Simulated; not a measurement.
# Cu2O: a point defect seen from the nuclei (P on an O site), part 3 of 3

Aim: the field gradients and hyperfine parameters at and around a point defect: P on an O site in Cu2O, cell charge 0. The cell is a supercell built from a COD entry (the entry's cell lengths or inner coordinates differ somewhat from later room-temperature determinations). Planned: a single point, then a relaxation, then r2SCAN.

DFT, PBE, plane-wave PAW, default files, scalar-relativistic, as far as a step names no other. The steps go on from the part before.

### Step 4. R2SCAN at the relaxed positions

The COD entry's cell or inner coordinates are ideal or old and differ from later refinements, so a difference from it is no clean test against experiment.

Input file input.yaml:

```yaml
crystal:
  lattice:
    - [-4.26, 4.26, 4.26]
    - [4.26, -4.26, 4.26]
    - [4.26, 4.26, -4.26]
  atoms:
    - { symbol: Cu, position: [0.2836099117, 0.2836099117, 0.2836099117] }
    - { symbol: Cu, position: [0.750608112, 0.750608112, 0.2331538731] }
    - { symbol: Cu, position: [0.750608112, 0.2331538731, 0.750608112] }
    - { symbol: Cu, position: [0.2331538731, 0.750608112, 0.750608112] }
    - { symbol: Cu, position: [0.7668461269, 0.5174542389, 0.5174542389] }
    - { symbol: Cu, position: [0.249391888, 0.0, 0.4825457611] }
    - { symbol: Cu, position: [0.249391888, 0.4825457611, 0.0] }
    - { symbol: Cu, position: [0.7163900883, 0.0, 0.0] }
    - { symbol: Cu, position: [0.5174542389, 0.5174542389, 0.7668461269] }
    - { symbol: Cu, position: [0.0, 0.0, 0.7163900883] }
    - { symbol: Cu, position: [0.0, 0.4825457611, 0.249391888] }
    - { symbol: Cu, position: [0.4825457611, 0.0, 0.249391888] }
    - { symbol: Cu, position: [0.5174542389, 0.7668461269, 0.5174542389] }
    - { symbol: Cu, position: [0.0, 0.249391888, 0.4825457611] }
    - { symbol: Cu, position: [0.0, 0.7163900883, 0.0] }
    - { symbol: Cu, position: [0.4825457611, 0.249391888, 0.0] }
    - { symbol: P, position: [0.0, 0.0, 0.0], spin: 1.0 }
    - { symbol: O, position: [0.5, 0.5, 0.0] }
    - { symbol: O, position: [0.5, 0.0, 0.5] }
    - { symbol: O, position: [0.0, 0.5, 0.5] }
    - { symbol: O, position: [0.5324023806, 0.5324023806, 0.5324023806] }
    - { symbol: O, position: [0.0, 0.0, 0.4675976194] }
    - { symbol: O, position: [0.0, 0.4675976194, 0.0] }
    - { symbol: O, position: [0.4675976194, 0.0, 0.0] }
magnetization:
  spin_polarized: true
kpoints:
  mp_grid: { grid: [3, 3, 3] }
scf:
  occupations: { method: fermi_dirac, width: 0.01 }
hamiltonian:
  xc: r2scan
  pseudopotentials: { kind: paw }
output:
  forces: true
  stress: true
  populations: true
  efg:
    quadrupole_moments_barn: { Cu: -0.22, O: -0.02558 }
    contact_densities: true
```

Launch:

```console
dft run input.yaml --threads 4 --pin off --max-ram 8192MiB --backend cpu --events-out ev --progress --plain --runs-dir out
```

What it wrote:

```text
Warning: RAYON_NUM_THREADS=4 ignored (pool sized by the plan → 4); use --threads N
Engine: dft, x86_64-unknown-linux-gnu
Pseudopotentials: kind: paw
Pseudopotential: Cu, paw, valence charge 19, recommended cutoff 500 eV (meta_gga), Cu.paw
Pseudopotential: P, paw, valence charge 5, recommended cutoff 500 eV (meta_gga), P.paw
Pseudopotential: O, paw, valence charge 6, recommended cutoff 500 eV (meta_gga), O.paw
Functional definition: r2SCAN
  parameter k0 = 0.174
  parameter k1 = 0.065
  parameter a1 = 4.9479
  exchange = r2scan_x(k0 = k0, k1 = k1, a1 = a1)
  correlation = r2scan_c
Crystal: 24 atoms, lattice volume = 309.235 Å³
Basis set: ecut = 500 eV, 7803 PW (Γ), exchange–correlation on 216×216×216 points (64 copies of the dense FFT grid, shifted against one another)
Bands: 212, of which v1, the nominal top of the filled ones, is band 176 counted from 1 (175 counted from 0)
Symmetry: 24 space group operations
Space group: I-43m (ITA 217), of the structure as read, at distance tolerance 6.8e-5 Å
Magnetic group: BNS 217.78 (UNI 1580), of the structure as read, at distance tolerance 6.8e-5 Å
k-points: 4 of 27 (time reversal used)
Non-local potential: Cu, projectors of the file, l = 0: 3, l = 1: 2, l = 2: 3, l = 3: 1
Non-local potential: P, projectors of the file, l = 0: 2, l = 1: 2, l = 2: 2
Non-local potential: O, projectors of the file, l = 0: 2, l = 1: 2, l = 2: 1
PAW form: soft (Blöchl's): semilocal exchange-correlation on the pseudo side does not see the compensation charge
PAW frozen core: Cu, regenerated for the run's functional (the file was generated under x = pbe(κ = 0.804, μ = 0.2195149727645171), c = pbe(β = 0.06672455060314922))
PAW frozen core: P, regenerated for the run's functional (the file was generated under x = pbe(κ = 0.804, μ = 0.2195149727645171), c = pbe(β = 0.06672455060314922))
PAW frozen core: O, regenerated for the run's functional (the file was generated under x = pbe(κ = 0.804, μ = 0.2195149727645171), c = pbe(β = 0.06672455060314922))
PAW one-centre angular grid: Cu, 590 points (default); XC on 160 Gauss nodes
PAW one-centre angular grid: P, 302 points (default); XC on 160 Gauss nodes
PAW one-centre angular grid: O, 302 points (default); XC on 160 Gauss nodes
Initial density: superposition of atomic densities (chi_scale 0.1, normalization cell, long waves kept (reshape's long-wave potential 0.25 eV rms))
Starting moments: Σ|m| = 1 μB on 1 of 24 sites
Initial wavefunctions: pseudopotential atomic-orbital guess
Functional: x = r2scan, c = r2scan; τ floored in thin density (d = 2e-4 eV/Å³)
SCF iter   1: F=—  HF=-110831.595578 eV  |F-HF|=—  |Δ(HF+E_count)|=         —  Δρ=3.77e-2 (↑3.40e-2 ↓3.77e-2)  dr2=2.27e1  dr2_τ=7.00e-2  dr2_m=9.66e-2  M=0.038 μB ∫|m|=0.278 μB  β_m=0.30  ethr=3.10e-3  ⟨swp⟩=5.9  Hψ=6136  notcnv=0  defer=1
preconditioner: auto → Resta (q_TF=auto, 2.787 Å⁻¹)  ε∞=10.1  [insulator: Δε(μ)=0.109 eV  Ē_g=10.432 eV  σ=0.010 eV  W_gap=0.83  n_scr=134 (ndim 8)  ℏωp=31.5 eV  f_vac=0.003  D(μ)=9.57/eV (n_scr^D=78)  ε∞_Penn≈10.1]
spin=Collinear: Resta preconditioning applied to the charge; magnetization (m = ρ↑ − ρ↓) channel mixes plain (no charge-response kernel on spin).
SCF iter   2: F=—  HF=-110830.396085 eV  |F-HF|=—  |Δ(HF+E_count)|=    1.20e0  Δρ=2.32e-2 (↑2.00e-2 ↓2.32e-2)  dr2=9.55e0  dr2_τ=2.92e-2  dr2_m=4.63e-2  M=0.069 μB ∫|m|=0.208 μB  β_m=0.30  ethr=3.10e-3  ⟨swp⟩=2.0  Hψ=2018  notcnv=0  defer=228  κ⁻¹=1.0e0(r=1)
SCF iter   3: F=—  HF=-110829.906568 eV  |F-HF|=—  |Δ(HF+E_count)|=   4.90e-1  Δρ=1.13e-2 (↑9.32e-3 ↓1.13e-2)  dr2=2.19e0  dr2_τ=1.72e-2  dr2_m=2.45e-2  M=0.121 μB ∫|m|=0.191 μB  β_m=0.30  ethr=2.72e-3  ⟨swp⟩=2.6  Hψ=2377  notcnv=0  defer=228  κ⁻¹=1.2e-1(r=2)
[... 5 lines left out ...]
spin-set hold released at iteration 7 (site moments contracting): the magnetisation degrees of freedom join the quasi-Newton model from the next iteration; the mixer history was flushed
[... 15 lines left out ...]
SCF iter  23: F=—  HF=-110829.814925 eV  |F-HF|=—  |Δ(HF+E_count)|=   2.66e-6  Δρ=1.83e-6 (↑1.81e-6 ↓1.83e-6)  dr2=1.35e-8  dr2_τ=2.21e-10  dr2_m=3.17e-9  M=0.007 μB ∫|m|=0.008 μB  β_m=1.20  ethr=4.03e-12  ⟨swp⟩=6.0  Hψ=7413  notcnv=0  κ⁻¹=1.3e-4(r=8)
SCF iter  24: F=—  HF=-110829.814925 eV  |F-HF|=—  |Δ(HF+E_count)|=   1.90e-7  Δρ=1.26e-6 (↑1.10e-6 ↓1.26e-6)  dr2=5.66e-9  dr2_τ=1.50e-10  dr2_m=7.55e-10  M=0.004 μB ∫|m|=0.005 μB  β_m=1.20  ethr=3.86e-12  ⟨swp⟩=4.0  Hψ=4978  notcnv=0  κ⁻¹=3.8e-4(r=8)
SCF iter  25: F=-110829.814925 eV  HF=-110829.814925 eV  |F-HF|=4.31e-9  |Δ(HF+E_count)|=   8.31e-8  Δρ=8.70e-7 (↑5.93e-7 ↓8.70e-7)  dr2=2.90e-9  dr2_τ=4.31e-11  dr2_m=1.99e-10  M=0.001 μB ∫|m|=0.001 μB  ethr=1.61e-12  ⟨swp⟩=5.0  Hψ=5926  notcnv=0
SCF 1 converged in 25 iterations: F = -110829.814925 eV  dr2 = 2.90e-9
this state was not tested for a lower state beside it, because the mixer in use, unlike msr1, does not test its closes by its own steps (another_mixer; see scf.mixing.algorithm and scf.lower_state_search)
SCF converged after 25 iterations
Magnetization: 0.0009 μB (175.5005 up, 175.4995 down)
Absolute magnetization: 0.0011 μB (∫|ρ↑−ρ↓|, with the PAW one-centre terms)
Spin contamination: 0.0000 ħ² per cell (⟨S²⟩ above its minimum at these occupations)
Per-site moments (μB) at R_I (Å): [(4.2767270178289604e-5, 0.7572362728576705), (4.62423299970453e-5, 0.7451307596243583), (4.62423299969199e-5, 0.7451307596243585), (4.624232999691447e-5, 0.7451307596243585), (4.624232999671293e-5, 0.7451307596243585), (4.6242329997029006e-5, 0.7451307596243585), (4.624232999677947e-5, 0.7451307596243585), (4.2767270178375785e-5, 0.7572362728576703), (4.6242329996814795e-5, 0.7451307596243585), (4.276727017835042e-5, 0.7572362728576703), (4.6242329996849815e-5, 0.7451307596243585), (4.624232999718246e-5, 0.7451307596243585), (4.624232999699491e-5, 0.7451307596243585), (4.624232999693212e-5, 0.7451307596243585), (4.2767270178404394e-5, 0.7572362728576703), (4.62423299969313e-5, 0.7451307596243585), (3.864829596112133e-5, 0.8632082531707257), (1.663739930878451e-5, 0.7467358997726478), (1.6637399308386405e-5, 0.7467358997726478), (1.6637399308798016e-5, 0.7467358997726478), (1.158355924759738e-5, 0.7451307596243585), (1.1583559247460858e-5, 0.7451307596243583), (1.1583559247797378e-5, 0.7451307596243585), (1.1583559247823595e-5, 0.7451307596243585)]
Free energy (F): -110829.814925 eV
Harris-Foulkes:  -110829.814925 eV  (|F-HF|=4.31e-9)
Internal energy: -110829.810016 eV  (E = F + TS)
E sigma→0 (E₀):  -110829.812471 eV
Entropy (-TS):   -0.004909 eV (-0.205 meV/atom)
Fermi energy:    11.179044 eV
--- Per-component energies (eV) ---
[... 16 lines left out ...]
--- Forces (eV/Å), atoms counted from 1 ---
  atom   1  Cu     0.03419879     0.03419879     0.03419879
  atom   2  Cu    -0.00217489    -0.00217489     0.01365637
  atom   3  Cu    -0.00217489     0.01365637    -0.00217489
  atom   4  Cu     0.01365637    -0.00217489    -0.00217489
  atom   5  Cu     0.01365637     0.00217489     0.00217489
  atom   6  Cu    -0.00217489    -0.01365637     0.00217489
[... 18 lines left out ...]
  max |Σ_I F_I| component: 4.51e-17 eV/Å
--- Stress (GPa, compression-positive) ---
        6.064917       0.000000       0.000000
       -0.000000       6.064917       0.000000
        0.000000       0.000000       6.064917
  P = ⅓ Tr σ = 6.0649 GPa (60.649 kbar)
--- PAW observables at the nuclei: V_zz in 10²¹ V/m², potentials from the cell's mean, atoms counted from 1 ---
  atom   1  Cu V_zz =   -10.513931   η = 0.0000   by run symmetry: allowed   C_q = +55.9297 MHz
            electrostatic potential = -3757.525761 V   contact ρ = 147428.293994 e/Å³   contact ρ_s (e/Å³): all electrons +0.001620, valence +0.001706
  atom   2  Cu V_zz =    -8.853240   η = 0.2171   by run symmetry: allowed   C_q = +47.0955 MHz
            electrostatic potential = -3757.584212 V   contact ρ = 147419.684682 e/Å³   contact ρ_s (e/Å³): all electrons +0.000193, valence +0.000332
  atom   3  Cu V_zz =    -8.853240   η = 0.2171   by run symmetry: allowed   C_q = +47.0955 MHz
            electrostatic potential = -3757.584212 V   contact ρ = 147419.684682 e/Å³   contact ρ_s (e/Å³): all electrons +0.000193, valence +0.000332
  atom   4  Cu V_zz =    -8.853240   η = 0.2171   by run symmetry: allowed   C_q = +47.0955 MHz
            electrostatic potential = -3757.584212 V   contact ρ = 147419.684682 e/Å³   contact ρ_s (e/Å³): all electrons +0.000193, valence +0.000332
  atom   5  Cu V_zz =    -8.853240   η = 0.2171   by run symmetry: allowed   C_q = +47.0955 MHz
            electrostatic potential = -3757.584212 V   contact ρ = 147419.684682 e/Å³   contact ρ_s (e/Å³): all electrons +0.000193, valence +0.000332
  atom   6  Cu V_zz =    -8.853240   η = 0.2171   by run symmetry: allowed   C_q = +47.0955 MHz
            electrostatic potential = -3757.584212 V   contact ρ = 147419.684682 e/Å³   contact ρ_s (e/Å³): all electrons +0.000193, valence +0.000332
  atom   7  Cu V_zz =    -8.853240   η = 0.2171   by run symmetry: allowed   C_q = +47.0955 MHz
            electrostatic potential = -3757.584212 V   contact ρ = 147419.684682 e/Å³   contact ρ_s (e/Å³): all electrons +0.000193, valence +0.000332
  atom   8  Cu V_zz =   -10.513931   η = 0.0000   by run symmetry: allowed   C_q = +55.9297 MHz
            electrostatic potential = -3757.525761 V   contact ρ = 147428.293994 e/Å³   contact ρ_s (e/Å³): all electrons +0.001620, valence +0.001706
  atom   9  Cu V_zz =    -8.853240   η = 0.2171   by run symmetry: allowed   C_q = +47.0955 MHz
            electrostatic potential = -3757.584212 V   contact ρ = 147419.684682 e/Å³   contact ρ_s (e/Å³): all electrons +0.000193, valence +0.000332
  atom  10  Cu V_zz =   -10.513931   η = 0.0000   by run symmetry: allowed   C_q = +55.9297 MHz
            electrostatic potential = -3757.525761 V   contact ρ = 147428.293994 e/Å³   contact ρ_s (e/Å³): all electrons +0.001620, valence +0.001706
  atom  11  Cu V_zz =    -8.853240   η = 0.2171   by run symmetry: allowed   C_q = +47.0955 MHz
            electrostatic potential = -3757.584212 V   contact ρ = 147419.684682 e/Å³   contact ρ_s (e/Å³): all electrons +0.000193, valence +0.000332
  atom  12  Cu V_zz =    -8.853240   η = 0.2171   by run symmetry: allowed   C_q = +47.0955 MHz
            electrostatic potential = -3757.584212 V   contact ρ = 147419.684682 e/Å³   contact ρ_s (e/Å³): all electrons +0.000193, valence +0.000332
  atom  13  Cu V_zz =    -8.853240   η = 0.2171   by run symmetry: allowed   C_q = +47.0955 MHz
            electrostatic potential = -3757.584212 V   contact ρ = 147419.684682 e/Å³   contact ρ_s (e/Å³): all electrons +0.000193, valence +0.000332
  atom  14  Cu V_zz =    -8.853240   η = 0.2171   by run symmetry: allowed   C_q = +47.0955 MHz
            electrostatic potential = -3757.584212 V   contact ρ = 147419.684682 e/Å³   contact ρ_s (e/Å³): all electrons +0.000193, valence +0.000332
  atom  15  Cu V_zz =   -10.513931   η = 0.0000   by run symmetry: allowed   C_q = +55.9297 MHz
            electrostatic potential = -3757.525761 V   contact ρ = 147428.293994 e/Å³   contact ρ_s (e/Å³): all electrons +0.001620, valence +0.001706
  atom  16  Cu V_zz =    -8.853240   η = 0.2171   by run symmetry: allowed   C_q = +47.0955 MHz
            electrostatic potential = -3757.584212 V   contact ρ = 147419.684682 e/Å³   contact ρ_s (e/Å³): all electrons +0.000193, valence +0.000332
  atom  17  P  V_zz =    -0.000000   η = 0.0000   by run symmetry: forbidden
            electrostatic potential = -1497.343134 V   contact ρ = 15992.666458 e/Å³   contact ρ_s (e/Å³): all electrons -0.000014, valence -0.000084
  atom  18  O  V_zz =    +1.350969   η = 0.0000   by run symmetry: allowed   C_q = -0.8356 MHz
            electrostatic potential = -623.622459 V   contact ρ = 2150.355570 e/Å³   contact ρ_s (e/Å³): all electrons +0.000030, valence +0.000069
  atom  19  O  V_zz =    +1.350969   η = 0.0000   by run symmetry: allowed   C_q = -0.8356 MHz
            electrostatic potential = -623.622459 V   contact ρ = 2150.355570 e/Å³   contact ρ_s (e/Å³): all electrons +0.000030, valence +0.000069
  atom  20  O  V_zz =    +1.350969   η = 0.0000   by run symmetry: allowed   C_q = -0.8356 MHz
            electrostatic potential = -623.622459 V   contact ρ = 2150.355570 e/Å³   contact ρ_s (e/Å³): all electrons +0.000030, valence +0.000069
  atom  21  O  V_zz =    -3.028106   η = 0.0000   by run symmetry: allowed   C_q = +1.8729 MHz
            electrostatic potential = -623.855238 V   contact ρ = 2150.510850 e/Å³   contact ρ_s (e/Å³): all electrons +0.000023, valence +0.000050
  atom  22  O  V_zz =    -3.028106   η = 0.0000   by run symmetry: allowed   C_q = +1.8729 MHz
            electrostatic potential = -623.855238 V   contact ρ = 2150.510850 e/Å³   contact ρ_s (e/Å³): all electrons +0.000023, valence +0.000050
  atom  23  O  V_zz =    -3.028106   η = 0.0000   by run symmetry: allowed   C_q = +1.8729 MHz
            electrostatic potential = -623.855238 V   contact ρ = 2150.510850 e/Å³   contact ρ_s (e/Å³): all electrons +0.000023, valence +0.000050
  atom  24  O  V_zz =    -3.028106   η = 0.0000   by run symmetry: allowed   C_q = +1.8729 MHz
            electrostatic potential = -623.855238 V   contact ρ = 2150.510850 e/Å³   contact ρ_s (e/Å³): all electrons +0.000023, valence +0.000050
--- Band table (eV; the first three rows and the last of 8) ---
[... 4 lines left out ...]
--- Löwdin populations: 24 sites ---
  site symbol       q [e]    m [muB]
[... 24 lines left out ...]
  spilling = 0.004296 (of n_electrons = 351.000000)
```

Run time: 66 s. Hardware: 4 threads of Intel Xeon at 2.80GHz (Skylake/Cascade Lake), shared host; peak memory 2.5 GiB.

State: no gap over 0.1 eV on the mesh, largest force 0.059 eV/Å, pressure 6.1 GPa.

Against step 3 (V_zz in 10²¹ V/m²):

```csv
site,atoms,"V_zz, PBE relaxed","V_zz, r2SCAN","η, PBE relaxed","η, r2SCAN"
P,17,0.00,0.00,–,–
Cu1,"1, 8, 10, …",-8.28,-10.51,0.00,0.00
Cu2,"2, 3, 4, …",-6.29,-8.85,0.30,0.22
O21,"21, 22, 23, …",-2.99,-3.03,0.00,0.00
O18,"18, 19, 20",1.37,1.35,0.00,0.00
```

The sizes of the gradients above 0.15 moved by 14 % in the median, 41 % at the site that moves most (small gradients counted from 0.15; Cu2, -6.29 to -8.85). The cutoff follows the datasets, from 420 to 500 eV.

### Step 5. Simulated spectra, from step 3

⁶³Cu (I = 3/2, Q = -220.0 mb) at 28.2 T, Larmor frequency 318.7 MHz. Second-order quadrupolar shifts of the central transition; chemical shifts are not computed, so all sites share one zero.

```csv
site,count,C_Q (MHz),η,ν_Q (MHz),δ_QIS (ppm)
Cu1,4,44.0,0.00,22.0,-477.7
Cu2,12,33.4,0.30,16.7,-283.3
```

⁶³Cu central transition, static powder:

kHz, intensity and a bar:
```
   -538.0          8 #
   -472.3         32 ########
   -406.6         23 #####
   -340.9         62 ##################
   -275.2         75 ######################
   -209.5        100 ##############################
   -143.8         77 #######################
    -78.2         68 ####################
    -12.5         64 ##################
     53.2         59 #################
    118.9         90 ###########################
    184.6         50 ##############
    250.3         23 #####
    316.0          6
```

### Step 6. Outcome

This closing draws on all 3 parts.

```
                            quantity                                                                                                                                                       value
                      state (step 3)                                                                                 no gap over 0.1 eV on the mesh, largest force 0.030 eV/Å, pressure 10.4 GPa
    V_zz by site, step 3 (10²¹ V/m²)                                                                                                           P 0.00, Cu1 -8.28, Cu2 -6.29, O21 -2.99, O18 1.37
         largest C_Q in size, step 3                                                                                                                                       44.0 MHz, ⁶³Cu at Cu1
step 3 (ions relaxed) against step 2  14 % in the median, over a factor of two at the site that moves most (small gradients counted from 0.15; O18, -0.41 to 1.37), with a change of sign at O18
      step 4 (r2SCAN) against step 3                                               14 % in the median, 41 % at the site that moves most (small gradients counted from 0.15; Cu2, -6.29 to -8.85)
```

**Reading.** The largest gradient sits at Cu1 (1 O at 1.84 Å, 1 P at 2.09 Å, angle 180°). The cell ends without a spin moment. The relaxation kept the symmetry I-43m, so a distorted place of lower energy may have been missed. With states at the Fermi level, this mesh doesn't settle the gradients near the defect. Relaxing moved atoms by up to 0.25 Å and single gradients by over a factor of two in size at the worst site (14 % in the median) (gradients over 0.15 counted), so at some sites the starting positions were a poor guide. Between PBE relaxed and r2SCAN the gradients differ by up to 41 % at the worst site (14 % in the median). At 28.2 T the ⁶³Cu line of the largest coupling listed spans about 790 kHz, too broad for magic-angle spinning to narrow; it calls for wide-line methods. The defect repeats with the cell of 24 atoms, so it feels its images: sites between two images don't show the values beside a lone defect, and zeros or small values of η there can come from the images' arrangement. Cu carries a gradient in the pure host already, so the values there aren't the defect's effect alone. The relaxation keeps the site symmetry -43m of the start, so the impurity can't leave its site; a distortion that would localise the carrier isn't explored. The defect cell has no gap above 0.1 eV on its mesh, so the values hang on the smearing and the k-mesh. The cell keeps the host's lattice, where the PBE pressure is 10 GPa. The start moments die out, and the run ends without spin.
